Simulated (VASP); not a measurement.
# ScAl (Pm-3m) in VASP: further runs, part 4 of 7

VASP 6.6.1. The steps go on from the part before.

**45. Equation of state, PBEsol, 19.72 Å³/atom**

File INCAR:

```
SYSTEM = ScAl
PREC = Accurate
ENCUT = 450
EDIFF = 1E-6
ISMEAR = 1
SIGMA = 0.05
LREAL = .FALSE.
LASPH = .TRUE.
NELM = 100
ALGO = Normal
ISIF = 2
LWAVE = .FALSE.
LCHARG = .FALSE.
GGA = PS
ADDGRID = .FALSE.
```

File KPOINTS:

```
Automatic mesh
0
G
  7 7 7
  0 0 0
```

File POSCAR:

```
ScAl
1.0
    3.4037209321      0.0000000000      0.0000000000
    0.0000000000      3.4037209321      0.0000000000
    0.0000000000      0.0000000000      3.4037209321
Sc Al
1 1
Direct
    0.5000000000      0.5000000000      0.5000000000
    0.0000000000      0.0000000000      0.0000000000
```

Potentials or basis: VASP PAW PBE potentials, release 64 (Sc_sv, Al).

Command:

```bash
$ cat potpaw_PBE.64/Sc_sv/POTCAR potpaw_PBE.64/Al/POTCAR > POTCAR
$ mpirun -np 1 vasp_std > vasp.out
```

Wall time 3.5 s (1 thread of Intel Xeon Platinum 8488C (Sapphire Rapids), shared host); peak memory 0.13 GiB.

The run converged, but some of its settings lie outside the range that counts as converged, so its numbers aren't taken as properties of the crystal.

Results:

```
Free energy            : -11.5893 eV
Pressure               : -3.8 GPa
Band gap on the k mesh : none (metal or under the smearing width)
```

Caveat: the PAW data sets were made with another functional, which shifts forces and pressure a little.

**46. Equation of state, PBEsol, 18.57 Å³/atom**

Edit INCAR of step 45 so:

```diff
@@ -5,3 +5,3 @@
 ISMEAR = 1
-SIGMA = 0.05
+SIGMA = 0.02
 LREAL = .FALSE.
```

KPOINTS is that of step 45.

File POSCAR:

```
ScAl
1.0
    3.3363027133      0.0000000000      0.0000000000
    0.0000000000      3.3363027133      0.0000000000
    0.0000000000      0.0000000000      3.3363027133
Sc Al
1 1
Direct
    0.5000000000      0.5000000000      0.5000000000
    0.0000000000      0.0000000000      0.0000000000
```

Command:

```bash
$ cat potpaw_PBE.64/Sc_sv/POTCAR potpaw_PBE.64/Al/POTCAR > POTCAR
$ mpirun -np 1 vasp_std > vasp.out
```

Wall time 3.4 s (1 thread of Intel Xeon Platinum 8488C (Sapphire Rapids), shared host); peak memory 0.13 GiB.

The run converged, but some of its settings lie outside the range that counts as converged, so its numbers aren't taken as properties of the crystal.

Results:

| Property | Result |
| --- | --- |
| Free energy | -11.6116 eV |
| Pressure | 0.8 GPa |
| Band gap on the k mesh | none (metal or under the smearing width) |

Caveat: the PAW data sets were made with another functional, which shifts forces and pressure a little.

**47. Equation of state, PBEsol, 19.72 Å³/atom**

INCAR is that of step 46.

KPOINTS is that of step 46.

File POSCAR:

```
ScAl
1.0
    3.4037209321      0.0000000000      0.0000000000
    0.0000000000      3.4037209321      0.0000000000
    0.0000000000      0.0000000000      3.4037209321
Sc Al
1 1
Direct
    0.5000000000      0.5000000000      0.5000000000
    0.0000000000      0.0000000000      0.0000000000
```

Command:

```bash
$ cat potpaw_PBE.64/Sc_sv/POTCAR potpaw_PBE.64/Al/POTCAR > POTCAR
$ mpirun -np 1 vasp_std > vasp.out
```

Wall time 3.5 s (1 thread of Intel Xeon Platinum 8488C (Sapphire Rapids), shared host); peak memory 0.13 GiB.

These settings aren't checked as converged: the numbers below hold their error.

Results:

```
Free energy            : -11.5889 eV
Pressure               : -3.8 GPa
Band gap on the k mesh : none (metal or under the smearing width)
```

Caveat: the PAW data sets were made with another functional, which shifts forces and pressure a little.

**48. Equation of state, PBEsol, 18.57 Å³/atom**

Edit INCAR of step 47 so:

```diff
@@ -1,3 +1,3 @@
 SYSTEM = ScAl
-PREC = Accurate
+PREC = Low
 ENCUT = 450
@@ -5,3 +5,3 @@
 ISMEAR = 1
-SIGMA = 0.02
+SIGMA = 0.2
 LREAL = .FALSE.
```

KPOINTS is that of step 47.

File POSCAR:

```
ScAl
1.0
    3.3363027133      0.0000000000      0.0000000000
    0.0000000000      3.3363027133      0.0000000000
    0.0000000000      0.0000000000      3.3363027133
Sc Al
1 1
Direct
    0.5000000000      0.5000000000      0.5000000000
    0.0000000000      0.0000000000      0.0000000000
```

Potentials or basis: VASP PAW PBE potentials, release 64 (Sc_sv, Al).

Command:

```bash
$ cat potpaw_PBE.64/Sc_sv/POTCAR potpaw_PBE.64/Al/POTCAR > POTCAR
$ mpirun -np 1 vasp_std > vasp.out
```

Wall time 2.9 s (1 thread of Intel Xeon Platinum 8488C (Sapphire Rapids), shared host); peak memory 0.11 GiB.

These settings aren't checked as converged: the numbers below hold their error.

Results:

```
Free energy            : -11.6127 eV
Pressure               : 0.7 GPa
Band gap on the k mesh : none (metal or under the smearing width)
```

Caveat: the PAW data sets were made with another functional, which shifts forces and pressure a little.

**49. Equation of state, PBEsol, 19.72 Å³/atom**

INCAR is that of step 48.

KPOINTS is that of step 48.

File POSCAR:

```
ScAl
1.0
    3.4037209321      0.0000000000      0.0000000000
    0.0000000000      3.4037209321      0.0000000000
    0.0000000000      0.0000000000      3.4037209321
Sc Al
1 1
Direct
    0.5000000000      0.5000000000      0.5000000000
    0.0000000000      0.0000000000      0.0000000000
```

Command:

```bash
$ cat potpaw_PBE.64/Sc_sv/POTCAR potpaw_PBE.64/Al/POTCAR > POTCAR
$ mpirun -np 1 vasp_std > vasp.out
```

It took 3 s on 1 thread of Intel Xeon Platinum 8488C (Sapphire Rapids), shared host; peak memory 0.11 GiB.

These settings aren't checked as converged: the numbers below hold their error.

Results:

```
Free energy            : -11.5895 eV
Pressure               : -3.8 GPa
Band gap on the k mesh : none (metal or under the smearing width)
```

Caveat: the PAW data sets were made with another functional, which shifts forces and pressure a little.

**50. Equation of state, PBEsol, 18.57 Å³/atom**

Edit INCAR of step 49 so:

```diff
@@ -1,3 +1,3 @@
 SYSTEM = ScAl
-PREC = Low
+PREC = Normal
 ENCUT = 450
```

KPOINTS is that of step 49.

File POSCAR:

```
ScAl
1.0
    3.3363027133      0.0000000000      0.0000000000
    0.0000000000      3.3363027133      0.0000000000
    0.0000000000      0.0000000000      3.3363027133
Sc Al
1 1
Direct
    0.5000000000      0.5000000000      0.5000000000
    0.0000000000      0.0000000000      0.0000000000
```

Command:

```bash
$ cat potpaw_PBE.64/Sc_sv/POTCAR potpaw_PBE.64/Al/POTCAR > POTCAR
$ mpirun -np 1 vasp_std > vasp.out
```

Run time: 3 s. Hardware: 1 thread of Intel Xeon Platinum 8488C (Sapphire Rapids), shared host; peak memory 0.12 GiB.

The run converged, but some of its settings lie outside the range that counts as converged, so its numbers aren't taken as properties of the crystal.

Results:

| Quantity | Value |
| --- | --- |
| Free energy | -11.6135 eV |
| Pressure | 0.8 GPa |
| Band gap on the k mesh | none (metal or under the smearing width) |

Caveat: the PAW data sets were made with another functional, which shifts forces and pressure a little.

**51. Equation of state, PBEsol, 19.72 Å³/atom**

INCAR is that of step 50.

KPOINTS is that of step 50.

File POSCAR:

```
ScAl
1.0
    3.4037209321      0.0000000000      0.0000000000
    0.0000000000      3.4037209321      0.0000000000
    0.0000000000      0.0000000000      3.4037209321
Sc Al
1 1
Direct
    0.5000000000      0.5000000000      0.5000000000
    0.0000000000      0.0000000000      0.0000000000
```

Potentials or basis: VASP PAW PBE potentials, release 64 (Sc_sv, Al).

Command:

```bash
$ cat potpaw_PBE.64/Sc_sv/POTCAR potpaw_PBE.64/Al/POTCAR > POTCAR
$ mpirun -np 1 vasp_std > vasp.out
```

Run time: 3.1 s. Hardware: 1 thread of Intel Xeon Platinum 8488C (Sapphire Rapids), shared host; peak memory 0.12 GiB.

These settings aren't checked as converged: the numbers below hold their error.

What came out:

```yaml
Free_energy: -11.5903 eV
Pressure: -3.8 GPa
Band_gap_on_the_k_mesh: none (metal or under the smearing width)
```

Caveat: the PAW data sets were made with another functional, which shifts forces and pressure a little.

**52. Equation of state, PBEsol, 18.57 Å³/atom**

Edit INCAR of step 51 so:

```diff
@@ -1,3 +1,3 @@
 SYSTEM = ScAl
-PREC = Normal
+PREC = Accurate
 ENCUT = 450
@@ -6,3 +6,3 @@
 SIGMA = 0.2
-LREAL = .FALSE.
+LREAL = Auto
 LASPH = .TRUE.
```

KPOINTS is that of step 51.

File POSCAR:

```
ScAl
1.0
    3.3363027133      0.0000000000      0.0000000000
    0.0000000000      3.3363027133      0.0000000000
    0.0000000000      0.0000000000      3.3363027133
Sc Al
1 1
Direct
    0.5000000000      0.5000000000      0.5000000000
    0.0000000000      0.0000000000      0.0000000000
```

Command:

```bash
$ cat potpaw_PBE.64/Sc_sv/POTCAR potpaw_PBE.64/Al/POTCAR > POTCAR
$ mpirun -np 1 vasp_std > vasp.out
```

Run time: 5.1 s. Hardware: 1 thread of Intel Xeon Platinum 8488C (Sapphire Rapids), shared host; peak memory 0.14 GiB.

The run converged, but some of its settings lie outside the range that counts as converged, so its numbers aren't taken as properties of the crystal.

What came out:

```
Free energy            : -11.6141 eV
Pressure               : 0.8 GPa
Band gap on the k mesh : none (metal or under the smearing width)
```

Caveat: the PAW data sets were made with another functional, which shifts forces and pressure a little.

**53. Equation of state, PBEsol, 19.72 Å³/atom**

INCAR is that of step 52.

KPOINTS is that of step 52.

File POSCAR:

```
ScAl
1.0
    3.4037209321      0.0000000000      0.0000000000
    0.0000000000      3.4037209321      0.0000000000
    0.0000000000      0.0000000000      3.4037209321
Sc Al
1 1
Direct
    0.5000000000      0.5000000000      0.5000000000
    0.0000000000      0.0000000000      0.0000000000
```

Command:

```bash
$ cat potpaw_PBE.64/Sc_sv/POTCAR potpaw_PBE.64/Al/POTCAR > POTCAR
$ mpirun -np 1 vasp_std > vasp.out
```

Run time: 5.2 s. Hardware: 1 thread of Intel Xeon Platinum 8488C (Sapphire Rapids), shared host; peak memory 0.13 GiB.

These settings aren't checked as converged: the numbers below hold their error.

Results:

| Item | Value |
| --- | --- |
| Free energy | -11.5906 eV |
| Pressure | -3.9 GPa |
| Band gap on the k mesh | none (metal or under the smearing width) |

Caveat: the PAW data sets were made with another functional, which shifts forces and pressure a little.

**54. Equation of state, PBEsol, 18.57 Å³/atom**

Edit INCAR of step 53 so:

```diff
@@ -3,6 +3,6 @@
 ENCUT = 450
-EDIFF = 1E-6
+EDIFF = 0.01
 ISMEAR = 1
 SIGMA = 0.2
-LREAL = Auto
+LREAL = .FALSE.
 LASPH = .TRUE.
```

KPOINTS is that of step 53.

File POSCAR:

```
ScAl
1.0
    3.3363027133      0.0000000000      0.0000000000
    0.0000000000      3.3363027133      0.0000000000
    0.0000000000      0.0000000000      3.3363027133
Sc Al
1 1
Direct
    0.5000000000      0.5000000000      0.5000000000
    0.0000000000      0.0000000000      0.0000000000
```

Potentials or basis: VASP PAW PBE potentials, release 64 (Sc_sv, Al).

Command:

```bash
$ cat potpaw_PBE.64/Sc_sv/POTCAR potpaw_PBE.64/Al/POTCAR > POTCAR
$ mpirun -np 1 vasp_std > vasp.out
```

Run time: 2.8 s. Hardware: 1 thread of Intel Xeon Platinum 8488C (Sapphire Rapids), shared host; peak memory 0.14 GiB.

The run converged, but some of its settings lie outside the range that counts as converged, so its numbers aren't taken as properties of the crystal.

Results:

```yaml
Free_energy: -11.6135 eV
Pressure: 0.9 GPa
Band_gap_on_the_k_mesh: none (metal or under the smearing width)
```

Caveat: the PAW data sets were made with another functional, which shifts forces and pressure a little.

**55. Equation of state, PBEsol, 19.72 Å³/atom**

INCAR is that of step 54.

KPOINTS is that of step 54.

File POSCAR:

```
ScAl
1.0
    3.4037209321      0.0000000000      0.0000000000
    0.0000000000      3.4037209321      0.0000000000
    0.0000000000      0.0000000000      3.4037209321
Sc Al
1 1
Direct
    0.5000000000      0.5000000000      0.5000000000
    0.0000000000      0.0000000000      0.0000000000
```

Command:

```bash
$ cat potpaw_PBE.64/Sc_sv/POTCAR potpaw_PBE.64/Al/POTCAR > POTCAR
$ mpirun -np 1 vasp_std > vasp.out
```

Wall time 2.8 s (1 thread of Intel Xeon Platinum 8488C (Sapphire Rapids), shared host); peak memory 0.14 GiB.

These settings aren't checked as converged: the numbers below hold their error.

Results:

- Free energy: -11.5902 eV
- Pressure: -3.6 GPa
- Band gap on the k mesh: none (metal or under the smearing width)

Caveat: the PAW data sets were made with another functional, which shifts forces and pressure a little.

**56. Equation of state, PBEsol, 18.57 Å³/atom**

Edit INCAR of step 55 so:

```diff
@@ -3,3 +3,3 @@
 ENCUT = 450
-EDIFF = 0.01
+EDIFF = 0.001
 ISMEAR = 1
```

KPOINTS is that of step 55.

File POSCAR:

```
ScAl
1.0
    3.3363027133      0.0000000000      0.0000000000
    0.0000000000      3.3363027133      0.0000000000
    0.0000000000      0.0000000000      3.3363027133
Sc Al
1 1
Direct
    0.5000000000      0.5000000000      0.5000000000
    0.0000000000      0.0000000000      0.0000000000
```

Command:

```bash
$ cat potpaw_PBE.64/Sc_sv/POTCAR potpaw_PBE.64/Al/POTCAR > POTCAR
$ mpirun -np 1 vasp_std > vasp.out
```

Wall time 2.9 s (1 thread of Intel Xeon Platinum 8488C (Sapphire Rapids), shared host); peak memory 0.14 GiB.

The run converged, but some of its settings lie outside the range that counts as converged, so its numbers aren't taken as properties of the crystal.

Results:

- Free energy: -11.6135 eV
- Pressure: 0.6 GPa
- Band gap on the k mesh: none (metal or under the smearing width)

Caveat: the PAW data sets were made with another functional, which shifts forces and pressure a little.

**57. Equation of state, PBEsol, 19.72 Å³/atom**

INCAR is that of step 56.

KPOINTS is that of step 56.

File POSCAR:

```
ScAl
1.0
    3.4037209321      0.0000000000      0.0000000000
    0.0000000000      3.4037209321      0.0000000000
    0.0000000000      0.0000000000      3.4037209321
Sc Al
1 1
Direct
    0.5000000000      0.5000000000      0.5000000000
    0.0000000000      0.0000000000      0.0000000000
```

Potentials or basis: VASP PAW PBE potentials, release 64 (Sc_sv, Al).

Command:

```bash
$ cat potpaw_PBE.64/Sc_sv/POTCAR potpaw_PBE.64/Al/POTCAR > POTCAR
$ mpirun -np 1 vasp_std > vasp.out
```

Run time: 2.9 s. Hardware: 1 thread of Intel Xeon Platinum 8488C (Sapphire Rapids), shared host; peak memory 0.13 GiB.

The run converged, but some of its settings lie outside the range that counts as converged, so its numbers aren't taken as properties of the crystal.

Results:

```
Free energy            : -11.5903 eV
Pressure               : -3.8 GPa
Band gap on the k mesh : none (metal or under the smearing width)
```

Caveat: the PAW data sets were made with another functional, which shifts forces and pressure a little.

**58. Equation of state, PBEsol, 18.57 Å³/atom**

Edit INCAR of step 57 so:

```diff
@@ -3,3 +3,3 @@
 ENCUT = 450
-EDIFF = 0.001
+EDIFF = 1E-4
 ISMEAR = 1
```

KPOINTS is that of step 57.

File POSCAR:

```
ScAl
1.0
    3.3363027133      0.0000000000      0.0000000000
    0.0000000000      3.3363027133      0.0000000000
    0.0000000000      0.0000000000      3.3363027133
Sc Al
1 1
Direct
    0.5000000000      0.5000000000      0.5000000000
    0.0000000000      0.0000000000      0.0000000000
```

Command:

```bash
$ cat potpaw_PBE.64/Sc_sv/POTCAR potpaw_PBE.64/Al/POTCAR > POTCAR
$ mpirun -np 1 vasp_std > vasp.out
```

Wall time 3.1 s (1 thread of Intel Xeon Platinum 8488C (Sapphire Rapids), shared host); peak memory 0.14 GiB.

The run converged, but some of its settings lie outside the range that counts as converged, so its numbers aren't taken as properties of the crystal.

What came out:

```
Free energy            : -11.6136 eV
Pressure               : 0.7 GPa
Band gap on the k mesh : none (metal or under the smearing width)
```

Caveat: the PAW data sets were made with another functional, which shifts forces and pressure a little.

**59. Equation of state, PBEsol, 19.72 Å³/atom**

INCAR is that of step 58.

KPOINTS is that of step 58.

File POSCAR:

```
ScAl
1.0
    3.4037209321      0.0000000000      0.0000000000
    0.0000000000      3.4037209321      0.0000000000
    0.0000000000      0.0000000000      3.4037209321
Sc Al
1 1
Direct
    0.5000000000      0.5000000000      0.5000000000
    0.0000000000      0.0000000000      0.0000000000
```

Command:

```bash
$ cat potpaw_PBE.64/Sc_sv/POTCAR potpaw_PBE.64/Al/POTCAR > POTCAR
$ mpirun -np 1 vasp_std > vasp.out
```

Run time: 3.2 s. Hardware: 1 thread of Intel Xeon Platinum 8488C (Sapphire Rapids), shared host; peak memory 0.13 GiB.

These settings aren't checked as converged: the numbers below hold their error.

What came out:

```
Free energy            : -11.5903 eV
Pressure               : -3.8 GPa
Band gap on the k mesh : none (metal or under the smearing width)
```

Caveat: the PAW data sets were made with another functional, which shifts forces and pressure a little.

**60. Equation of state, PBEsol, 18.57 Å³/atom**

Edit INCAR of step 59 so:

```diff
@@ -3,3 +3,3 @@
 ENCUT = 450
-EDIFF = 1E-4
+EDIFF = 1E-5
 ISMEAR = 1
```

KPOINTS is that of step 59.

File POSCAR:

```
ScAl
1.0
    3.3363027133      0.0000000000      0.0000000000
    0.0000000000      3.3363027133      0.0000000000
    0.0000000000      0.0000000000      3.3363027133
Sc Al
1 1
Direct
    0.5000000000      0.5000000000      0.5000000000
    0.0000000000      0.0000000000      0.0000000000
```

Potentials or basis: VASP PAW PBE potentials, release 64 (Sc_sv, Al).

Command:

```bash
$ cat potpaw_PBE.64/Sc_sv/POTCAR potpaw_PBE.64/Al/POTCAR > POTCAR
$ mpirun -np 1 vasp_std > vasp.out
```

Wall time 3.2 s (1 thread of Intel Xeon Platinum 8488C (Sapphire Rapids), shared host); peak memory 0.13 GiB.

The run converged, but some of its settings lie outside the range that counts as converged, so its numbers aren't taken as properties of the crystal.

What came out:

| Property | Result |
| --- | --- |
| Free energy | -11.6136 eV |
| Pressure | 0.7 GPa |
| Band gap on the k mesh | none (metal or under the smearing width) |

Caveat: the PAW data sets were made with another functional, which shifts forces and pressure a little.

**61. Equation of state, PBEsol, 19.72 Å³/atom**

INCAR is that of step 60.

KPOINTS is that of step 60.

File POSCAR:

```
ScAl
1.0
    3.4037209321      0.0000000000      0.0000000000
    0.0000000000      3.4037209321      0.0000000000
    0.0000000000      0.0000000000      3.4037209321
Sc Al
1 1
Direct
    0.5000000000      0.5000000000      0.5000000000
    0.0000000000      0.0000000000      0.0000000000
```

Command:

```bash
$ cat potpaw_PBE.64/Sc_sv/POTCAR potpaw_PBE.64/Al/POTCAR > POTCAR
$ mpirun -np 1 vasp_std > vasp.out
```

It took 3.5 s on 1 thread of Intel Xeon Platinum 8488C (Sapphire Rapids), shared host; peak memory 0.13 GiB.

The run converged, but some of its settings lie outside the range that counts as converged, so its numbers aren't taken as properties of the crystal.

What came out:

```
Free energy            : -11.5903 eV
Pressure               : -3.8 GPa
Band gap on the k mesh : none (metal or under the smearing width)
```

Caveat: the PAW data sets were made with another functional, which shifts forces and pressure a little.

**62. Equation of state, PBEsol, 18.57 Å³/atom**

Edit INCAR of step 61 so:

```diff
@@ -3,3 +3,3 @@
 ENCUT = 450
-EDIFF = 1E-5
+EDIFF = 1E-6
 ISMEAR = 1
@@ -14,2 +14,2 @@
 GGA = PS
-ADDGRID = .FALSE.
+ADDGRID = .TRUE.
```

KPOINTS is that of step 61.

File POSCAR:

```
ScAl
1.0
    3.3363027133      0.0000000000      0.0000000000
    0.0000000000      3.3363027133      0.0000000000
    0.0000000000      0.0000000000      3.3363027133
Sc Al
1 1
Direct
    0.5000000000      0.5000000000      0.5000000000
    0.0000000000      0.0000000000      0.0000000000
```

Command:

```bash
$ cat potpaw_PBE.64/Sc_sv/POTCAR potpaw_PBE.64/Al/POTCAR > POTCAR
$ mpirun -np 1 vasp_std > vasp.out
```

Run time: 4.9 s. Hardware: 1 thread of Intel Xeon Platinum 8488C (Sapphire Rapids), shared host; peak memory 0.18 GiB.

These settings aren't checked as converged: the numbers below hold their error.

What came out:

| Quantity | Value |
| --- | --- |
| Free energy | -11.6136 eV |
| Pressure | 0.8 GPa |
| Band gap on the k mesh | none (metal or under the smearing width) |

Caveat: the PAW data sets were made with another functional, which shifts forces and pressure a little.

**63. Equation of state, PBEsol, 19.72 Å³/atom**

INCAR is that of step 62.

KPOINTS is that of step 62.

File POSCAR:

```
ScAl
1.0
    3.4037209321      0.0000000000      0.0000000000
    0.0000000000      3.4037209321      0.0000000000
    0.0000000000      0.0000000000      3.4037209321
Sc Al
1 1
Direct
    0.5000000000      0.5000000000      0.5000000000
    0.0000000000      0.0000000000      0.0000000000
```

Potentials or basis: VASP PAW PBE potentials, release 64 (Sc_sv, Al).

Command:

```bash
$ cat potpaw_PBE.64/Sc_sv/POTCAR potpaw_PBE.64/Al/POTCAR > POTCAR
$ mpirun -np 1 vasp_std > vasp.out
```

Wall time 4.8 s (1 thread of Intel Xeon Platinum 8488C (Sapphire Rapids), shared host); peak memory 0.19 GiB.

These settings aren't checked as converged: the numbers below hold their error.

What came out:

```
Free energy            : -11.5903 eV
Pressure               : -3.8 GPa
Band gap on the k mesh : none (metal or under the smearing width)
```

Caveat: the PAW data sets were made with another functional, which shifts forces and pressure a little.

(Continued in part 5 of 7.)
